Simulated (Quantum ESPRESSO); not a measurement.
Here is a Quantum ESPRESSO 7.5 calculation.

pw.in

```
&CONTROL
  calculation = 'scf'
  prefix = 'pwscf'
  outdir = './tmp'
  pseudo_dir = './pseudo'
  tprnfor = .true.
  tstress = .true.
  disk_io = 'low'
/
&SYSTEM
  space_group = 229
  A = 3.76505048
  nat = 1
  ntyp = 1
  ecutwfc = 70
  nbnd = 12
  input_dft = 'beef-vdw'
  occupations = 'smearing'
  smearing = 'gaussian'
  degauss = 0.01469973
  tot_charge = 1
/
&ELECTRONS
  conv_thr = 1d-06
  electron_maxstep = 120
  mixing_beta = 0.5
/
ATOMIC_SPECIES
In   114.8180 In.upf
ATOMIC_POSITIONS crystal_sg
In     0.0000000000    0.0000000000    0.0000000000
K_POINTS automatic
10 10 10 0 0 0
```

File bands.in:

```
&CONTROL
  calculation = 'bands'
  prefix = 'pwscf'
  outdir = './tmp'
  pseudo_dir = './pseudo'
  disk_io = 'low'
  verbosity = 'high'
/
&SYSTEM
  space_group = 229
  A = 3.76505048
  nat = 1
  ntyp = 1
  ecutwfc = 70
  nbnd = 12
  input_dft = 'beef-vdw'
  occupations = 'smearing'
  smearing = 'gaussian'
  degauss = 0.01469973
  tot_charge = 1
/
&ELECTRONS
  conv_thr = 1d-08
  electron_maxstep = 120
  mixing_beta = 0.5
  diago_full_acc = .true.
/
ATOMIC_SPECIES
In   114.8180 In.upf
ATOMIC_POSITIONS crystal_sg
In     0.0000000000    0.0000000000    0.0000000000
K_POINTS crystal
60
 0.0000000000  0.0000000000  0.0000000000 1
-0.0416666667 -0.0416666667 -0.0416666667 1
-0.0833333333 -0.0833333333 -0.0833333333 1
-0.1250000000 -0.1250000000 -0.1250000000 1
-0.1666666667 -0.1666666667 -0.1666666667 1
-0.2083333333 -0.2083333333 -0.2083333333 1
-0.2500000000 -0.2500000000 -0.2500000000 1
-0.2916666667 -0.2916666667 -0.2916666667 1
-0.3333333333 -0.3333333333 -0.3333333333 1
-0.3750000000 -0.3750000000 -0.3750000000 1
-0.4166666667 -0.4166666667 -0.4166666667 1
-0.4583333333 -0.4583333333 -0.4583333333 1
-0.5000000000 -0.5000000000 -0.5000000000 1
-0.4375000000 -0.4375000000 -0.5000000000 1
-0.3750000000 -0.3750000000 -0.5000000000 1
-0.3125000000 -0.3125000000 -0.5000000000 1
-0.2500000000 -0.2500000000 -0.5000000000 1
-0.1875000000 -0.1875000000 -0.5000000000 1
-0.1250000000 -0.1250000000 -0.5000000000 1
-0.0625000000 -0.0625000000 -0.5000000000 1
 0.0000000000  0.0000000000 -0.5000000000 1
 0.0000000000  0.0000000000 -0.4444444444 1
 0.0000000000  0.0000000000 -0.3888888889 1
 0.0000000000  0.0000000000 -0.3333333333 1
 0.0000000000  0.0000000000 -0.2777777778 1
 0.0000000000  0.0000000000 -0.2222222222 1
 0.0000000000  0.0000000000 -0.1666666667 1
 0.0000000000  0.0000000000 -0.1111111111 1
 0.0000000000  0.0000000000 -0.0555555556 1
 0.0000000000  0.0000000000  0.0000000000 1
-0.0227272727  0.0227272727 -0.0227272727 1
-0.0454545455  0.0454545455 -0.0454545455 1
-0.0681818182  0.0681818182 -0.0681818182 1
-0.0909090909  0.0909090909 -0.0909090909 1
-0.1136363636  0.1136363636 -0.1136363636 1
-0.1363636364  0.1363636364 -0.1363636364 1
-0.1590909091  0.1590909091 -0.1590909091 1
-0.1818181818  0.1818181818 -0.1818181818 1
-0.2045454545  0.2045454545 -0.2045454545 1
-0.2272727273  0.2272727273 -0.2272727273 1
-0.2500000000  0.2500000000 -0.2500000000 1
-0.2708333333  0.1875000000 -0.2708333333 1
-0.2916666667  0.1250000000 -0.2916666667 1
-0.3125000000  0.0625000000 -0.3125000000 1
-0.3333333333  0.0000000000 -0.3333333333 1
-0.3541666667 -0.0625000000 -0.3541666667 1
-0.3750000000 -0.1250000000 -0.3750000000 1
-0.3958333333 -0.1875000000 -0.3958333333 1
-0.4166666667 -0.2500000000 -0.4166666667 1
-0.4375000000 -0.3125000000 -0.4375000000 1
-0.4583333333 -0.3750000000 -0.4583333333 1
-0.4791666667 -0.4375000000 -0.4791666667 1
-0.5000000000 -0.5000000000 -0.5000000000 1
-0.2500000000  0.2500000000 -0.2500000000 1
-0.2083333333  0.2083333333 -0.2916666667 1
-0.1666666667  0.1666666667 -0.3333333333 1
-0.1250000000  0.1250000000 -0.3750000000 1
-0.0833333333  0.0833333333 -0.4166666667 1
-0.0416666667  0.0416666667 -0.4583333333 1
 0.0000000000  0.0000000000 -0.5000000000 1
```

Potentials or basis: unnamed-code NC SR PBE.

Launch:

```sh
$ OMP_NUM_THREADS=1 pw.x -in pw.in > pw.out
$ OMP_NUM_THREADS=1 pw.x -in bands.in > bands.out
```

Q: What does it give for the band gap on the k mesh?

A: None (metal or under the smearing width).

Q: Estimate the pressure.

A: -74.7 GPa.

Levels at the corners of the path, in eV from the Fermi level:
```
point  band 4  band 5  band 6  band 7  band 8  band 9
    Γ  -13.05  -13.05   -7.15   12.71   12.71   12.71
    H  -12.94  -12.94    2.62    3.52    3.52    3.52
    N  -13.06  -12.91   -1.91   -0.67    7.89    9.57
    Γ  -13.05  -13.05   -7.15   12.71   12.71   12.71
    P  -13.06  -13.06   -0.48    2.54    2.54    2.54
    H  -12.94  -12.94    2.62    3.52    3.52    3.52
    P  -13.06  -13.06   -0.48    2.54    2.54    2.54
    N  -13.06  -12.91   -1.91   -0.67    7.89    9.57
```

Caveat: the cell carries a net charge on a neutralising background, which shifts energy and pressure; the potentials were made for another functional, which shifts forces and pressure; the pressure on the cell as given is tens of GPa; spin-orbit coupling is left out, which moves the levels of the heavy elements.

Timing: the BEEF-vdW band structure behind this took 2.5 min on one thread of Arm Neoverse V1. The host was shared with other jobs, which can slow a run.
